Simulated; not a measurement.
## SrAlSiH, one cell by several methods

```
CELL_PARAMETERS angstrom
4.22939 0.00000 0.00000
-2.11470 3.66276 0.00000
0.00000 0.00000 4.96478
ATOMIC_POSITIONS crystal
Sr 0.00000 0.00000 0.00018
Al 0.66667 0.33333 0.46043
Si 0.33333 0.66667 0.55473
H 0.66667 0.33333 0.10765
```

Atoms are numbered in the order listed.

Conventional cell: a = 4.229 Å, b = 4.229 Å, c = 4.965 Å, α = 90.00°, β = 90.00°, γ = 120.00°. Sr (atom 1) has 3 H at 2.50 Å as nearest neighbours. Al (atom 2) is surrounded by 1 H at 1.75 Å. Si (atom 3) has 3 Al at 2.49 Å as nearest neighbours. H (atom 4) has 1 Al at 1.75 Å as nearest neighbours.

Structure from Materials Project entry mp-570485 (possibly hypothetical), not relaxed further.

Levels of theory: DFT, PBE, PAW with the program's default frozen-core files, scalar-relativistic; DFT, PBE, all-electron LAPW, scalar-relativistic.

For PAW: a Γ-centred 7×7×5 k mesh, Fermi–Dirac smearing of 0.02 eV, cutoff 420 eV, no spin polarisation. LAPW targets a basis error of 1 meV/atom. The runs share mesh, smearing and spin set-up. Plane-wave (PAW) pressures include the program's estimate of the Pulay term.

Stress and pressure are positive in compression.

Levels count from the top of the valence band.

PAW results:

```tsv
quantity	PAW
pressure (GPa)	-0.04
stress xx (GPa)	0.02
stress zz (GPa)	-0.16
force on Sr1, z (eV/Å)	0.013
force on Al2, z (eV/Å)	0.013
force on H4, z (eV/Å)	-0.025
band gap (eV)	0.638
highest filled level at H (eV)	-1.135
lowest empty level at H (eV)	2.162
highest filled level at L (eV)	-1.457
lowest empty level at L (eV)	1.389
highest filled level at M (eV)	-0.630
lowest empty level at M (eV)	0.638
```

Task: What does all-electron LAPW give for the same quantities?

Result: 
| quantity | LAPW |
| --- | --- |
| pressure (GPa) | -0.07 |
| stress xx (GPa) | -0.01 |
| stress zz (GPa) | -0.18 |
| force on Sr1, z (eV/Å) | 0.012 |
| force on Al2, z (eV/Å) | 0.010 |
| force on H4, z (eV/Å) | -0.022 |
| band gap (eV) | 0.638 |
| highest filled level at H (eV) | -1.136 |
| lowest empty level at H (eV) | 2.164 |
| highest filled level at L (eV) | -1.458 |
| lowest empty level at L (eV) | 1.391 |
| highest filled level at M (eV) | -0.631 |
| lowest empty level at M (eV) | 0.638 |

Of two timed runs behind this (inputs of 4 atoms), the shorter needed 46 s of wall time and the longer 59 s, on one thread (processor not recorded). Launch command: `dft run input.yaml --threads 1 --pin off --max-ram 3072MiB --backend cpu --events-out ev --progress --plain --runs-dir out`. The program was a development build.
